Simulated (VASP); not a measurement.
RbH, 2 atoms in the cell. The typed cell holds 2 atoms: a = 4.269 Å, b = 4.269 Å, c = 4.269 Å, α = 60.00°, β = 60.00°, γ = 60.00°.  The cell isn't the ideal one: one atom moved.

| Quantity | Value |
| --- | --- |
| Program | VASP 6.6.1 |
| Task | single point |
| Functional | PBE |
| Potentials or basis | VASP PAW PBE potentials, release 64 (Rb_sv, H) |
| Cutoff | 520 eV |
| k mesh | 8 × 8 × 8 |
| Occupations | gaussian, width 0.02 eV |
| Spin | no spin polarisation |
| Dipole correction | no |
| Further INCAR settings | ALGO = Fast; EDIFF = 1e-06; NBANDS = 12 |

Potentials or basis: VASP PAW PBE potentials, release 64 (Rb_sv, H).

Run with:

```bash
$ cat potpaw_PBE.64/Rb_sv/POTCAR potpaw_PBE.64/H/POTCAR > POTCAR
$ mpirun -np 1 vasp_std > vasp.out
```

Hardware: 1 thread of Intel(R) Xeon(R) Platinum 8375C CPU @ 2.90GHz (Ice Lake), on a shared host.

**Question.** How long does it take, and how much memory?

**Answer.** It took 3.7 min on 1 thread of Intel(R) Xeon(R) Platinum 8375C CPU @ 2.90GHz (Ice Lake), on a shared host, peak memory 0.3 GiB. Counts: scf iterations 16, k points 260.
